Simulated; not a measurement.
Runs of the program on Si. Symmetry: I4_1/amd, No. 141, tetragonal system. Conventional cell: a = 4.743 Å, b = 4.743 Å, c = 2.659 Å, α = 90.00°, β = 90.00°, γ = 90.00°. Si (site symmetry -4m2) has 6 Si at 2.46 to 2.66 Å as nearest neighbours. This isn't the form of Si at room conditions, which is diamond.

```tsv
task	level	atoms under strain	gap on the mesh (eV)	pressure (GPa)
elastic constants	PBE	clamped	none	3.5
phonons	PBE	-	none	-
phonons	LDA	-	none	-
elastic constants	LDA	relaxed	none	(a)
```

Alike in all rows: potentials or basis built-in PAW; no spin polarisation; cell as given; k mesh 8 × 8 × 8; cutoff (eV) 420; smearing fermi-dirac 0.05 eV.

Question: Fill in the values left out.

Answer: (a) -0.6.

Caveats: the elastic tensor has a negative eigenvalue, so either the cell is unstable as it stands or the mesh is too thin (some runs); the PAW data sets come from PBE, with cores solved anew for the run's functional, which leaves a small shift of forces and pressure (some runs); the cell is more than 3 GPa from zero pressure, which shifts response properties (some runs).

A gap of «none» marks a metal or a gap under the smearing width.

Wall times: LDA phonon run, 2.1 s; PBE phonon run, 2.2 s; PBE elastic-constant run (2 atoms), 4.8 s; LDA elastic-constant run (2 atoms), 11 s. They ran on 2 threads of Intel Xeon Platinum 8488C (Sapphire Rapids). This isn't a like-for-like benchmark. The hosts were shared, and the program was a development build.
